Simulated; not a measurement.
The system is LaCo2P2.

```xyz
5
Lattice="-1.9002 1.9002 5.5071 1.9002 -1.9002 5.5071 1.9002 1.9002 -5.5071" Properties=species:S:1:pos:R:3 pbc="T T T"
La    0.0000    0.0000    0.0000
Co    1.9002    0.0000    2.7535
Co    0.0000    1.9002    2.7535
P     0.0000    0.0000    7.1553
P     0.0000    0.0000    3.8588
```

The cell is a database's computed one.

Base run:

| Property | Result |
| --- | --- |
| Program | unnamed code |
| Functional | PBE |
| Potentials or basis | built-in PAW |
| Cutoff | 420 eV (not typed: the program's choice for these potentials) |
| k mesh | 10 × 10 × 10 |
| Occupations | fermi-dirac, width 0.05 eV |
| Spin | no spin polarisation |

Its results: band gap on the k mesh none (metal or under the smearing width); pressure 1.4 GPa; largest force 0.570 eV/Å.

**Question.** The run is repeated on the same cell with these changes: spin from no spin polarisation to collinear spin, ferrimagnetic start. What comes out?

**Answer.** Band gap on the k mesh none (metal or under the smearing width); pressure 1.9 GPa; net moment 1.07 μB per cell; site moments La +0.01; Co +0.52; P +0.01 μB; largest force 0.518 eV/Å.

Caveats: the starting moments weren't kept (some runs).

Timing: of two timed runs behind this (PBE single point; inputs of 5 atoms), the shorter needed 10 s of wall time and the longer 70 s, on 2 threads of Arm Neoverse V1. Launch command: `dft run input.yaml --threads 2 --pin off --max-ram 5632MiB --backend cpu --events-out ev --progress --plain --runs-dir out`. The hosts were shared with other jobs. The program was a development build.
